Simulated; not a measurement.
## Which way does TiO2 + SiSe2 ⇌ TiSe2 + SiO2 run?

Plane-wave DFT with scalar-relativistic PAW potentials, cutoff 420 eV, Γ-centred meshes chosen by cell and gap, Gaussian smearing with energies taken to zero width. Every cell was relaxed (cell and atoms) in a run of its own, within the symmetry of its start. Functional: PBE.

Total energies hold large constants for each element; a whole number of eV per atom of each element is taken off below, which cancels in a balanced reaction.

```csv
compound,lowest structure computed,structures tried,V (Å³/atom),gap on mesh (eV),"E (eV per formula unit, common shift removed)"
TiO2,I4_1/amd,8,11.66,2.14,-8.7499
SiSe2,Ibam,6,36.79,2.26,-1.3455
TiSe2,P-3m1,5,24.24,0.00,-3.2015
SiO2,I-42d,14,15.52,5.74,-8.1047
```

Problem. Work out the reaction energy at 0 K.

Solution. ΔE = E(TiSe2) + E(SiO2) − E(TiO2) − E(SiSe2) = -1.211 eV, or -117 kJ per mole of reaction (-202 meV/atom). The right side is lower: Ti takes Se and Si takes O. Pauling's electronegativities (Ti 1.54, Si 1.9; O 3.44, Se 2.55) would pair Ti with O, the most ionic bond; the result goes the other way, so matching of sizes, lattice energies or covalent bonding outweigh it. All four are computed as solids; where they are solids at ordinary conditions entropy changes little. A lower structure that wasn't tried would shift the value, and mixed crystals may lie lower than either side. This functional puts SiO2 lowest in I-42d, which isn't its usual phase at room temperature.

Each cell of SiSe2, TiSe2 holds layers, chains or molecules, and where no dispersion correction was added their binding is poorly described.

Cost: 4 timed runs behind this (PBE cell relaxation; inputs of 3 to 6 atoms) took 15 s to 9.5 min of wall time each, on 1 to 4 threads of Arm Neoverse V1 or Intel Xeon Platinum 8488C (Sapphire Rapids). Launch command of the longest: `dft run input.yaml --threads 1 --pin off --max-ram 2560MiB --backend cpu --events-out ev --progress --plain --runs-dir out`. The hosts were shared, so the times are rough. The program was a development build.
